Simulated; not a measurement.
# Ti3Al under changes of volume

One of the cells (17.120 Å³/atom); the others are scaled copies at fixed shape and fractional positions:

```
CELL_PARAMETERS angstrom
2.92754 0.00000 0.00000
-1.46377 2.53533 0.00000
0.00000 0.00000 9.22636
ATOMIC_POSITIONS crystal
Ti 0.33333 0.66667 0.24941
Ti 0.33333 0.66667 0.75059
Ti 0.66667 0.33333 0.00000
Al 0.66667 0.33333 0.50000
```

The cell comes from a database or a generator and needn't be the stable form of this composition.

| Item | Value |
| --- | --- |
| Program | unnamed code |
| Functional | r2SCAN |
| Potentials or basis | all-electron LAPW, scalar-relativistic |
| Cutoff | 209 eV (chosen from the basis error) |
| Basis error allowed | 0.002 eV/atom |
| k mesh | 10 × 10 × 3 |
| Occupations | fermi-dirac, width 0.05 eV |
| Spin | no spin polarisation |

```tsv
volume (Å³/atom)	energy over the lowest point (meV/atom)	pressure (GPa)	largest force (eV/Å)
16.093	19.00	7.1	0.022
16.435	6.96	4.3	0.012
16.778	0.79	1.6	0.002
17.120	0.00	-0.8	0.008
17.463	4.09	-2.9	0.018
17.805	?	?	?
18.147	25.16	-6.7	0.039
```

What does the run at 17.805 Å³/atom give?

Energy over the lowest point 12.62 meV/atom; pressure -4.9 GPa; largest force 0.029 eV/Å.

Worked out: A Birch-Murnaghan fit of order 3 (a polynomial in V^(-2/3)) to the other rows has its minimum at 17.00 Å³/atom with B0 = V·E''(V) = 117 GPa and B' = 3.7 at fixed shape and positions, which overstates the stiffness. It gives 12.61 meV/atom at 17.805 Å³/atom, against the run's 12.62, and -dE/dV = -5.0 GPa, against -4.9.

Energies are extrapolated to zero smearing.

Timing: 7 timed runs behind this (r2SCAN single point; inputs of 4 atoms) needed 11 to 13 s of wall time each (median 12 s), on 2 threads of Arm Neoverse V2. Launch command: `dft run input.yaml --threads 2 --pin off --max-ram 8192MiB --backend cpu --events-out ev --progress --plain --runs-dir out`. The hosts were shared, and the program was a development build.
